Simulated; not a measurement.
# CsNbF₆: input, output and frames of a trajectory

All numbers below come from an electronic-structure code, DFT PBE, scalar-relativistic, plane waves, PAW. Settings: plane waves to 420 eV, k-mesh 2×2×2 (shifted by 0.5, 0.5, 0.5 steps), Fermi–Dirac smearing 0.22 eV. The mesh is coarse. No spin polarisation.

16 atoms, starting at 1.10 times the perfect crystal's volume (space group R-3, the cell as given, not relaxed at this level); Nosé–Hoover thermostat at 2600 K, fixed cell; 51 steps of 2 fs. The run is short and not equilibrated.

The calculation finished and met its thresholds.

Command:
```bash
dft run input.yaml --threads 4 --pin off --max-ram 5120MiB --backend cpu --events-out ev --progress --plain --runs-dir out
```

Input:
```yaml
crystal:
  lattice:
    - [-4.059958627, -2.3440182061, 5.6169870835]
    - [4.059958627, -2.3440182061, 5.6169870835]
    - [0.0, 4.6880364124, 5.6169870834]
  atoms:
    - { symbol: Cs, position: [0.0, 0.0, 0.0] }
    - { symbol: Cs, position: [0.5, 0.5, 0.5] }
    - { symbol: Nb, position: [0.25, 0.25, 0.25] }
    - { symbol: Nb, position: [0.75, 0.75, 0.75] }
    - { symbol: F, position: [0.33985, 0.96695, 0.24105] }
    - { symbol: F, position: [0.83985, 0.46695, 0.74105] }
    - { symbol: F, position: [0.24105, 0.33985, 0.96695] }
    - { symbol: F, position: [0.74105, 0.83985, 0.46695] }
    - { symbol: F, position: [0.96695, 0.24105, 0.33985] }
    - { symbol: F, position: [0.46695, 0.74105, 0.83985] }
    - { symbol: F, position: [0.16015, 0.53305, 0.25895] }
    - { symbol: F, position: [0.66015, 0.03305, 0.75895] }
    - { symbol: F, position: [0.25895, 0.16015, 0.53305] }
    - { symbol: F, position: [0.75895, 0.66015, 0.03305] }
    - { symbol: F, position: [0.53305, 0.25895, 0.16015] }
    - { symbol: F, position: [0.03305, 0.75895, 0.66015] }
basis:
  ecutwfc: 420
kpoints:
  mp_grid: { grid: [2, 2, 2], shift: [0.5, 0.5, 0.5] }
hamiltonian:
  xc: pbe
scf:
  occupations: { method: fermi_dirac, width: 0.2241 }
  lower_state_search: "off"
  convergence: { dr2_threshold: 1.0e-07 }
output:
  forces: true
  stress: true
md:
  timestep: 2.0
  n_steps: 51
  ensemble: nvt_nose_hoover
  temperature: 2600.0
  initial_velocities: maxwell_boltzmann
  seed: 89066
```

Output (its end):
```
...
SCF converged after 8 iterations
Free energy (F): -30161.101271 eV
Harris-Foulkes:  -30161.101271 eV  (|F-HF|=2.57e-8)
Internal energy: -30161.099105 eV  (E = F + TS)
E sigma→0 (E₀):  -30161.100188 eV
Entropy (-TS):   -0.002166 eV (-0.135 meV/atom)
Fermi energy:    2.763944 eV
--- Per-component energies (eV) ---
  E_band       = -1273.148943
  E_kinetic    = 3549.763793
  E_local      = -14071.724910  (includes V_loc(G=0)·N_el)
  E_nonlocal   = 1166.723915
  E_hartree    = 5515.118899
  E_xc         = -1657.506341
  E_vxc        = -1905.698259  (∫ρ·V_xc dr)
  E_paw        = -18680.949913  (= ΣΔE_a)
  E_vpaw       = -1042.471426  (= ΣTr[D̂ρ^β])
  E_aug_tail   = 0.024762  (compensation charges beyond the density's cutoff)
  E_ewald      = -5982.549311
  E_smearing   = -0.002166  (= −TS)
  E_closure    = -0.000000  (closes the sum)
  Σ components = -30161.101271   (vs F -30161.101271, Δ=0.00e0)
--- Forces (eV/Å), atoms counted from 1 ---
  atom   1  Cs     0.31796182    -0.37792404    -0.08956664
  atom   2  Cs     0.23517370     0.16098684     0.33339261
  atom   3  Nb    -4.80690616     1.37636871    -2.29832485
  atom   4  Nb     1.59526177     3.73843801    -0.93277334
  atom   5  F      1.13294759    -1.51962685     0.44766581
  atom   6  F      0.26011743    -0.67490143     0.70705432
  atom   7  F     -0.23309667     0.40788206    -0.04596053
  atom   8  F      0.04694471    -1.55072195    -2.06881897
  atom   9  F      2.39348329     0.77368812    -1.46270564
  atom  10  F     -0.05334826     0.94177298     0.03230171
  atom  11  F      0.57338288    -0.95836422     1.25347153
  atom  12  F      0.60950312    -1.19153472     2.33496752
  atom  13  F     -1.26141017    -1.11258049     0.76247151
  atom  14  F      0.84862779     0.51925687     0.09788177
  atom  15  F      1.38297509     0.53045610     0.90090251
  atom  16  F     -3.04157611    -1.06321859     0.02801823
  max |Σ_I F_I| component: 4.18e-5 eV/Å
--- Stress (GPa, compression-positive) ---
        5.436991       1.186101      -2.211589
        1.186102       1.867120      -0.325917
       -2.211589      -0.325918       5.480823
  P = ⅓ Tr σ = 4.2616 GPa (42.616 kbar)
--- MD trajectory: 51 steps, t = 0.0 → 102.0 fs ---
  final state: T = 1481.7 K   F+E_penalty+E_count = -30161.10127057 eV   E_kin = 2.872902 eV
  conserved energy: peak-to-peak 1.269e-2 eV (7.932e-4 eV/atom) over 102.0 fs
```

Frames along the run (Å, eV/Å; dE is the potential energy from the first frame):

```xyz
16
Lattice="-4.060 -2.344 5.617 4.060 -2.344 5.617 0.000 4.688 5.617" Properties=species:S:1:pos:R:3:forces:R:3 pbc="T T T" time_fs=0.00 dE_eV=0.0000 T_K=2600
Cs    0.000    0.000    0.000    0.000    0.000    0.000
Cs    0.000    0.000    8.425    0.000    0.000    0.000
Nb    0.000    0.000    4.213    0.000    0.000    0.000
Nb    0.000    0.000   12.638    0.000    0.000    0.000
F     2.546   -1.933    8.694    0.383   -0.086    0.280
F    -1.514    0.411   11.503    0.383   -0.086    0.280
F     0.401    3.171    8.694   -0.117    0.375    0.280
F     0.401   -1.517   11.503   -0.117    0.375    0.280
F    -2.947   -1.238    8.694   -0.266   -0.289    0.280
F     1.113    1.106   11.503   -0.266   -0.289    0.280
F     1.514   -0.411    5.348   -0.383    0.086   -0.280
F    -2.546    1.933    8.157   -0.383    0.086   -0.280
F    -0.401    1.517    5.348    0.117   -0.375   -0.280
F    -0.401   -3.171    8.157    0.117   -0.375   -0.280
F    -1.113   -1.106    5.348    0.266    0.289   -0.280
F     2.947    1.238    8.157    0.266    0.289   -0.280
16
Lattice="-4.060 -2.344 5.617 4.060 -2.344 5.617 0.000 4.688 5.617" Properties=species:S:1:pos:R:3:forces:R:3 pbc="T T T" time_fs=8.00 dE_eV=0.7562 T_K=2214
Cs   -0.037   -0.007    0.013    0.046    0.048   -0.035
Cs   -0.034   -0.014    8.402   -0.008    0.085   -0.005
Nb   -0.012    0.039    4.212    4.066   -0.242    1.096
Nb    0.002    0.003   12.634   -0.311   -2.356    0.439
F     2.677   -1.900    8.709   -1.642    0.467   -1.173
F    -1.390    0.593   11.407    0.533   -0.390    0.778
F     0.573    3.278    8.664   -0.557    0.231    0.493
F     0.322   -1.554   11.390   -0.119    1.195    1.131
F    -2.816   -1.281    8.636   -0.899   -0.281    1.041
F     1.190    1.023   11.592    0.252    0.040   -0.088
F     1.513   -0.482    5.446   -0.952    0.511   -0.828
F    -2.530    1.953    8.304   -1.349    0.095   -1.263
F    -0.442    1.466    5.479    0.346   -0.339   -0.709
F    -0.337   -3.229    8.155   -0.198    0.231    0.104
F    -1.041   -1.110    5.277   -0.456   -0.404    0.086
F     2.822    1.180    8.144    1.246    1.108   -1.067
16
Lattice="-4.060 -2.344 5.617 4.060 -2.344 5.617 0.000 4.688 5.617" Properties=species:S:1:pos:R:3:forces:R:3 pbc="T T T" time_fs=16.00 dE_eV=1.6614 T_K=1753
Cs   -0.074   -0.014    0.025    0.103    0.090   -0.052
Cs   -0.067   -0.027    8.379    0.032    0.107    0.029
Nb    0.002    0.077    4.219    5.550   -0.568    1.479
Nb    0.003   -0.009   12.632   -0.665   -2.958    0.224
F     2.757   -1.851    8.688   -2.323    0.707   -1.722
F    -1.250    0.763   11.336    0.441   -0.709    1.088
F     0.727    3.392    8.649   -0.967   -0.214    0.604
F     0.239   -1.554   11.312   -0.008    1.276    1.377
F    -2.713   -1.332    8.611   -1.109    0.253    1.334
F     1.275    0.942   11.678    0.730    0.221   -0.375
F     1.482   -0.536    5.517   -0.882    0.746   -0.949
F    -2.556    1.976    8.412   -1.455   -0.157   -1.596
F    -0.472    1.404    5.586    0.452   -0.157   -0.955
F    -0.279   -3.279    8.156   -0.553    0.889    0.519
F    -0.983   -1.127    5.208   -0.927   -0.809    0.159
F     2.735    1.156    8.097    1.582    1.285   -1.164
16
Lattice="-4.060 -2.344 5.617 4.060 -2.344 5.617 0.000 4.688 5.617" Properties=species:S:1:pos:R:3:forces:R:3 pbc="T T T" time_fs=24.00 dE_eV=1.7863 T_K=1697
Cs   -0.110   -0.020    0.038    0.155    0.121   -0.052
Cs   -0.101   -0.040    8.356    0.134    0.080    0.107
Nb    0.050    0.111    4.234    3.047   -0.817    0.170
Nb   -0.001   -0.039   12.632   -0.299   -1.446    0.128
F     2.770   -1.783    8.618   -0.399    0.118    0.012
F    -1.096    0.910   11.299    0.183   -1.008    1.185
F     0.850    3.498    8.654   -1.226   -1.052    0.550
F     0.156   -1.513   11.278    0.101    0.853    1.174
F    -2.644   -1.374    8.628   -0.988    1.134    1.385
F     1.382    0.866   11.753    0.571   -0.039   -0.266
F     1.424   -0.567    5.558   -0.508    0.889   -0.880
F    -2.628    1.993    8.470   -1.169   -0.612   -1.544
F    -0.487    1.338    5.664    0.503    0.099   -1.022
F    -0.238   -3.301    8.173   -0.779    0.914    0.351
F    -0.954   -1.168    5.143   -0.735   -0.312   -0.374
F     2.698    1.173    8.014    1.407    1.081   -0.925
16
Lattice="-4.060 -2.344 5.617 4.060 -2.344 5.617 0.000 4.688 5.617" Properties=species:S:1:pos:R:3:forces:R:3 pbc="T T T" time_fs=32.00 dE_eV=1.8617 T_K=1676
Cs   -0.146   -0.026    0.050    0.186    0.137   -0.047
Cs   -0.134   -0.053    8.333    0.277    0.042    0.191
Nb    0.119    0.139    4.251   -0.109   -1.263   -0.735
Nb   -0.006   -0.079   12.633    0.914    1.716    0.195
F     2.768   -1.709    8.545    0.981   -0.289    1.240
F    -0.935    1.026   11.301   -0.149   -1.188    1.046
F     0.934    3.570    8.675   -1.192   -1.889    0.229
F     0.076   -1.446   11.280    0.217   -0.155    0.297
F    -2.607   -1.379    8.690   -0.549    1.982    1.110
F     1.508    0.789   11.821    0.068   -0.391   -0.080
F     1.350   -0.570    5.572    0.344    0.709   -0.332
F    -2.737    1.990    8.478   -0.543   -1.143   -1.036
F    -0.487    1.275    5.709    0.446    0.426   -0.883
F    -0.223   -3.295    8.200   -0.873    0.538   -0.144
F    -0.947   -1.218    5.065   -0.320    0.538   -0.913
F     2.705    1.223    7.901    0.301    0.232   -0.139
16
Lattice="-4.060 -2.344 5.617 4.060 -2.344 5.617 0.000 4.688 5.617" Properties=species:S:1:pos:R:3:forces:R:3 pbc="T T T" time_fs=40.00 dE_eV=2.2002 T_K=1528
Cs   -0.181   -0.031    0.062    0.197    0.150   -0.045
Cs   -0.166   -0.065    8.311    0.458    0.036    0.247
Nb    0.188    0.160    4.263   -2.806   -1.495   -1.380
Nb   -0.005   -0.107   12.635    2.397    4.950   -0.290
F     2.795   -1.644    8.510    1.352   -0.359    1.482
F    -0.778    1.104   11.335   -0.493   -0.961    0.580
F     0.981    3.583    8.705   -0.828   -1.749   -0.145
F     0.003   -1.385   11.291    0.319   -1.386   -1.038
F    -2.588   -1.322    8.788    0.050    2.079    0.475
F     1.637    0.699   11.885   -0.270   -0.513   -0.042
F     1.287   -0.551    5.577    1.529    0.033    0.798
F    -2.864    1.950    8.454    0.543   -1.541    0.235
F    -0.472    1.225    5.726    0.273    0.733   -0.619
F    -0.235   -3.272    8.224   -0.775    0.217   -0.382
F    -0.952   -1.252    4.958   -0.099    0.996   -1.010
F     2.718    1.280    7.785   -1.848   -1.193    1.133
16
Lattice="-4.060 -2.344 5.617 4.060 -2.344 5.617 0.000 4.688 5.617" Properties=species:S:1:pos:R:3:forces:R:3 pbc="T T T" time_fs=48.00 dE_eV=2.0615 T_K=1633
Cs   -0.215   -0.036    0.074    0.207    0.195   -0.068
Cs   -0.196   -0.078    8.290    0.698    0.112    0.233
Nb    0.239    0.170    4.267   -3.646   -1.719   -1.726
Nb    0.010   -0.104   12.634    1.708    4.613   -0.845
F     2.865   -1.589    8.522    1.253   -0.331    1.285
F    -0.635    1.153   11.388   -0.761   -0.132   -0.266
F     1.002    3.543    8.730   -0.431   -0.674   -0.195
F    -0.061   -1.365   11.271    0.391   -1.305   -1.124
F    -2.567   -1.198    8.902    0.225    1.398    0.046
F     1.758    0.591   11.949   -0.647   -0.510    0.060
F     1.272   -0.530    5.607    1.872   -0.460    1.261
F    -2.975    1.860    8.440    1.531   -1.615    1.724
F    -0.448    1.198    5.722    0.094    0.836   -0.429
F    -0.272   -3.241    8.236   -0.391   -0.249   -0.425
F    -0.961   -1.255    4.818   -0.088    0.928   -0.664
F     2.677    1.302    7.701   -2.015   -1.085    1.132
16
Lattice="-4.060 -2.344 5.617 4.060 -2.344 5.617 0.000 4.688 5.617" Properties=species:S:1:pos:R:3:forces:R:3 pbc="T T T" time_fs=54.00 dE_eV=1.5782 T_K=1914
Cs   -0.241   -0.039    0.083    0.220    0.241   -0.119
Cs   -0.217   -0.087    8.275    0.893    0.217    0.161
Nb    0.263    0.171    4.262   -2.344   -1.755   -1.277
Nb    0.030   -0.082   12.631    0.376    1.808   -0.140
F     2.946   -1.555    8.559    0.906   -0.228    0.882
F    -0.542    1.186   11.424   -0.861    0.634   -1.006
F     1.007    3.495    8.746   -0.202    0.122   -0.094
F    -0.102   -1.377   11.232    0.495   -0.313   -0.206
F    -2.547   -1.073    8.991   -0.230    0.533    0.197
F     1.837    0.499   11.999   -1.060   -0.445    0.215
F     1.299   -0.523    5.654    1.178   -0.331    0.543
F    -3.028    1.757    8.461    1.199   -1.222    1.550
F    -0.427    1.195    5.710    0.044    0.691   -0.400
F    -0.309   -3.222    8.236   -0.024   -0.674   -0.445
F    -0.969   -1.238    4.697   -0.239    0.622   -0.200
F     2.604    1.296    7.662   -0.352    0.100    0.338
16
Lattice="-4.060 -2.344 5.617 4.060 -2.344 5.617 0.000 4.688 5.617" Properties=species:S:1:pos:R:3:forces:R:3 pbc="T T T" time_fs=62.00 dE_eV=1.5812 T_K=1972
Cs   -0.274   -0.042    0.095    0.226    0.248   -0.212
Cs   -0.241   -0.098    8.255    1.045    0.332    0.034
Nb    0.283    0.162    4.249    0.697   -1.329    0.229
Nb    0.059   -0.043   12.627   -0.452   -1.599    1.345
F     3.077   -1.514    8.631   -0.231    0.333   -0.380
F    -0.442    1.249   11.443   -0.664    0.888   -1.383
F     1.010    3.435    8.764    0.113    0.722   -0.050
F    -0.141   -1.400   11.177    0.683    0.887    0.869
F    -2.530   -0.892    9.118   -0.981   -0.800    0.584
F     1.912    0.363   12.073   -1.460   -0.183    0.364
F     1.367   -0.522    5.731    0.013   -0.067   -0.659
F    -3.071    1.588    8.528   -0.122    0.033   -0.184
F    -0.398    1.210    5.682    0.077    0.306   -0.379
F    -0.359   -3.217    8.223    0.357   -1.000   -0.370
F    -0.989   -1.198    4.530   -0.691    0.029    0.469
F     2.499    1.293    7.617    1.390    1.198   -0.276
16
Lattice="-4.060 -2.344 5.617 4.060 -2.344 5.617 0.000 4.688 5.617" Properties=species:S:1:pos:R:3:forces:R:3 pbc="T T T" time_fs=70.00 dE_eV=2.2675 T_K=1684
Cs   -0.307   -0.044    0.105    0.228    0.160   -0.276
Cs   -0.261   -0.108    8.235    0.934    0.345   -0.004
Nb    0.308    0.143    4.237    2.888   -1.007    1.980
Nb    0.085   -0.013   12.630   -1.389   -2.829    1.191
F     3.201   -1.460    8.690   -1.583    1.239   -1.985
F    -0.360    1.339   11.420   -0.094   -0.068   -0.636
F     1.016    3.397    8.780    0.439    0.802   -0.148
F    -0.159   -1.396   11.148    0.815    1.361    1.230
F    -2.542   -0.734    9.265   -0.983   -2.001    0.735
F     1.942    0.218   12.159   -1.211    0.205    0.313
F     1.437   -0.523    5.788   -0.669   -0.018   -1.259
F    -3.117    1.417    8.592   -0.949    1.429   -1.474
F    -0.366    1.235    5.642    0.057   -0.063   -0.174
F    -0.399   -3.243    8.199    0.492   -0.772   -0.025
F    -1.031   -1.156    4.375   -0.956   -0.254    0.858
F     2.434    1.327    7.564    1.981    1.472   -0.326
16
Lattice="-4.060 -2.344 5.617 4.060 -2.344 5.617 0.000 4.688 5.617" Properties=species:S:1:pos:R:3:forces:R:3 pbc="T T T" time_fs=78.00 dE_eV=2.5313 T_K=1611
Cs   -0.340   -0.045    0.115    0.251    0.013   -0.272
Cs   -0.277   -0.117    8.215    0.645    0.307    0.091
Nb    0.350    0.118    4.237    1.518   -0.125    1.779
Nb    0.102   -0.001   12.641   -2.307   -2.987    0.136
F     3.282   -1.368    8.691   -0.987    0.794   -1.651
F    -0.281    1.428   11.376    0.336   -0.981    0.247
F     1.036    3.383    8.792    0.635    0.558   -0.272
F    -0.151   -1.348   11.156    0.792    1.171    0.942
F    -2.584   -0.638    9.439   -0.202   -2.708    0.616
F     1.935    0.078   12.256   -0.086    0.522    0.036
F     1.487   -0.526    5.807   -0.925   -0.005   -1.400
F    -3.193    1.289    8.611   -1.174    2.245   -1.890
F    -0.332    1.259    5.596   -0.152   -0.350    0.251
F    -0.424   -3.293    8.174    0.335    0.128    0.636
F    -1.102   -1.119    4.244   -0.342    0.230    0.898
F     2.432    1.409    7.500    1.662    1.187   -0.146
16
Lattice="-4.060 -2.344 5.617 4.060 -2.344 5.617 0.000 4.688 5.617" Properties=species:S:1:pos:R:3:forces:R:3 pbc="T T T" time_fs=86.00 dE_eV=2.4691 T_K=1715
Cs   -0.372   -0.046    0.123    0.283   -0.147   -0.214
Cs   -0.290   -0.124    8.194    0.392    0.272    0.215
Nb    0.403    0.092    4.249   -1.541    1.043    0.409
Nb    0.104   -0.008   12.654   -1.707   -1.741   -0.664
F     3.334   -1.251    8.640    0.354   -0.557   -0.408
F    -0.189    1.489   11.338    0.442   -1.231    0.665
F     1.077    3.387    8.795    0.618    0.224   -0.398
F    -0.117   -1.263   11.194    0.560    0.252   -0.145
F    -2.633   -0.625    9.635    0.887   -1.991   -0.098
F     1.925   -0.049   12.357    1.172    0.667   -0.243
F     1.510   -0.529    5.781   -0.764   -0.060   -1.037
F    -3.308    1.227    8.571   -0.805    1.676   -1.203
F    -0.303    1.272    5.557   -0.637   -0.618    0.798
F    -0.439   -3.339    8.170    0.113    1.214    1.244
F    -1.186   -1.074    4.140    0.667    0.793    0.873
F     2.480    1.530    7.430   -0.033    0.204    0.208
16
Lattice="-4.060 -2.344 5.617 4.060 -2.344 5.617 0.000 4.688 5.617" Properties=species:S:1:pos:R:3:forces:R:3 pbc="T T T" time_fs=94.00 dE_eV=2.9843 T_K=1532
Cs   -0.404   -0.048    0.131    0.293   -0.287   -0.137
Cs   -0.302   -0.130    8.175    0.260    0.228    0.284
Nb    0.447    0.071    4.264   -3.977    1.144   -1.015
Nb    0.097   -0.025   12.662    1.245    1.960   -0.818
F     3.397   -1.147    8.572    0.946   -1.274    0.175
F    -0.081    1.512   11.320    0.362   -1.029    0.728
F     1.138    3.400    8.785    0.332    0.130   -0.378
F    -0.065   -1.170   11.226    0.205   -1.246   -1.919
F    -2.654   -0.675    9.831    2.140   -0.208   -1.128
F     1.951   -0.157   12.453    1.222    0.758   -0.247
F     1.509   -0.534    5.723   -0.092   -0.419    0.061
F    -3.451    1.217    8.493   -0.015    0.090    0.684
F    -0.294    1.265    5.543   -1.276   -0.893    1.187
F    -0.449   -3.349    8.204    0.294    1.414    1.056
F    -1.251   -1.003    4.062    1.317    0.880    0.903
F     2.524    1.658    7.365   -3.256   -1.248    0.564
16
Lattice="-4.060 -2.344 5.617 4.060 -2.344 5.617 0.000 4.688 5.617" Properties=species:S:1:pos:R:3:forces:R:3 pbc="T T T" time_fs=102.00 dE_eV=3.2356 T_K=1482
Cs   -0.435   -0.051    0.138    0.318   -0.378   -0.090
Cs   -0.312   -0.135    8.156    0.235    0.161    0.333
Nb    0.466    0.058    4.272   -4.807    1.376   -2.298
Nb    0.097   -0.031   12.666    1.595    3.738   -0.933
F     3.491   -1.081    8.507    1.133   -1.520    0.448
F     0.041    1.503   11.325    0.260   -0.675    0.707
F     1.212    3.417    8.764   -0.233    0.408   -0.046
F    -0.004   -1.112   11.200    0.047   -1.551   -2.069
F    -2.608   -0.734    9.997    2.393    0.774   -1.463
F     2.014   -0.243   12.544   -0.053    0.942    0.032
F     1.505   -0.554    5.665    0.573   -0.958    1.253
F    -3.598    1.210    8.436    0.610   -1.192    2.335
F    -0.326    1.228    5.566   -1.261   -1.113    0.762
F    -0.449   -3.315    8.272    0.849    0.519    0.098
F    -1.275   -0.902    4.011    1.383    0.530    0.901
F     2.471    1.754    7.314   -3.042   -1.063    0.028
```

Wall times with 16 atoms in the input: PBE single point, 3.1 s; PBE dynamics run, 2.6 min. They ran on 4 threads (processor not recorded). The times give a sense of scale, and aren't a controlled comparison. The program was a development build.
